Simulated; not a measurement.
**Which way does MgO + HgSe ⇌ MgSe + HgO run?**

Plane-wave DFT with scalar-relativistic PAW potentials, cutoff 420 eV, Γ-centred meshes chosen by cell and gap, Gaussian smearing with energies taken to zero width. Every cell was relaxed (cell and atoms) in a run of its own, within the symmetry of its start. Functional: PBEsol.

Total energies hold large constants for each element; a whole number of eV per atom of each element is taken off below, which cancels in a balanced reaction.

```tsv
compound	lowest structure computed	structures tried	V (Å³/atom)	gap on mesh (eV)	E (eV per formula unit, common shift removed)
MgO	Fm-3m	4	9.35	4.62	-5.8714
HgSe	F-43m	3	28.85	0.00	-0.6303
MgSe	Fm-3m	4	20.24	1.77	-2.7838
HgO	P3_121	3	16.49	1.43	-1.0168
```

Task: Work out the reaction energy at 0 K.

Result: ΔE = E(MgSe) + E(HgO) − E(MgO) − E(HgSe) = 2.701 eV, or 261 kJ per mole of reaction (675 meV/atom). The left side is lower: Mg takes O and Hg takes Se. Pauling's electronegativities (Mg 1.31, Hg 2.0; O 3.44, Se 2.55) would pair Mg with O, the most ionic bond; the result follows that. All four are computed as solids; where they are solids at ordinary conditions entropy changes little. A lower structure that wasn't tried would shift the value, and mixed crystals may lie lower than either side. This functional puts HgO lowest in P3_121, which isn't its usual phase at room temperature.

Spin-orbit coupling is left out, which matters for the bands of heavy elements.

Time and hardware: 4 timed runs behind this (PBEsol cell relaxation; inputs of 2 to 6 atoms) needed 4.7 to 23 s of wall time each, on 1 to 4 threads of various AMD EPYC and Arm Neoverse processors. Launch command of the longest: `dft run input.yaml --threads 1 --pin off --max-ram 2560MiB --backend cpu --events-out ev --progress --plain --runs-dir out`. The hosts were shared, so the times are rough. The program was a development build.
